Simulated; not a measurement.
## MgB12C2: 11B NMR of the central transition

Cell: a Materials Project structure (computed, not necessarily an observed phase).

Space group Imma (No. 74); a = 5.6043, b = 9.8069, c = 7.9181 Å.

| site | Wyckoff | site symmetry | x | y | z |
| --- | --- | --- | --- | --- | --- |
| Mg | 4e | mm2 | 0.0000 | 0.7500 | 0.3628 |
| B3 | 16j | 1 | 0.2604 | 0.5850 | 0.9480 |
| B4 | 8h | m.. | 0.5000 | 0.9063 | 0.6814 |
| B5 | 16j | 1 | 0.3385 | 0.4360 | 0.6605 |
| B12 | 8h | m.. | 0.5000 | 0.8329 | 0.4793 |
| C | 8h | m.. | 0.5000 | 0.8381 | 0.8709 |

One atom of each set is listed; the run and its k-mesh use a cell of 30 atoms with edges of 6.90, 6.90, 6.90 Å.

All values are calculated (DFT, PBE, plane waves and PAW, scalar-relativistic, 420 eV cutoff, Γ-centred 7×7×7 k-points, Fermi–Dirac smearing 0.05 eV), not measured.

11B has I = 3/2 and Q = 40.59 mb (Pyykkö 2018); at 23.5 T its Larmor frequency is ν₀ = 321.1 MHz. Only the quadrupole interaction is simulated: positions count from each site's isotropic chemical shift, and J coupling is left out, as are shift anisotropy and dipolar coupling, which fast spinning averages.

(1) Give C_Q, η, the quadrupolar product P_Q = |C_Q|(1 + η²/3)^½, the second-order isotropic shift and the breadth of the pattern (fast magic-angle spinning) for each B site.

Results:

(1) 

```
site                                             first shell  C_Q (MHz)     η  P_Q (MHz)  δ_QIS (ppm)  breadth (kHz)
  B3  1 C at 1.66 Å, 5 B at 1.76–1.86 Å; also 1 Mg at 2.58 Å     -0.627  0.52      0.654       -0.104         0.0774
  B4                       1 C at 1.64 Å, 5 B at 1.75–1.80 Å     -0.591  0.63      0.629      -0.0961         0.0713
  B5            6 B at 1.73–1.81 Å; also 2 Mg at 2.59–2.64 Å     -0.622  0.44      0.642      -0.1000         0.0745
 B12            6 B at 1.63–1.76 Å; also 3 Mg at 2.83–3.06 Å      -1.46  0.09       1.46       -0.517          0.365
```

δ_QIS = −(ν_Q²/30ν₀²)[I(I+1) − 3/4](1 + η²/3) × 10⁶ ppm with ν_Q = 3|C_Q|/[2I(2I−1)]; it falls as 1/B₀² in ppm, and the breadth as 1/B₀ in kHz.

At B3 and B4 V_zz points along its shortest bond, to C (within 10°) in each case. At B12 V_zz points along its shortest bond, to B (within 6°).

Cost: the run behind this (30 atoms in its input) took 2.2 min on one thread of Intel Xeon Platinum 8259CL (Skylake/Cascade Lake). The command was `dft run input.yaml --threads 1 --pin off --max-ram 2560MiB --backend cpu --events-out ev --progress --plain --runs-dir out`. The host was shared with other jobs. The program was a development build.
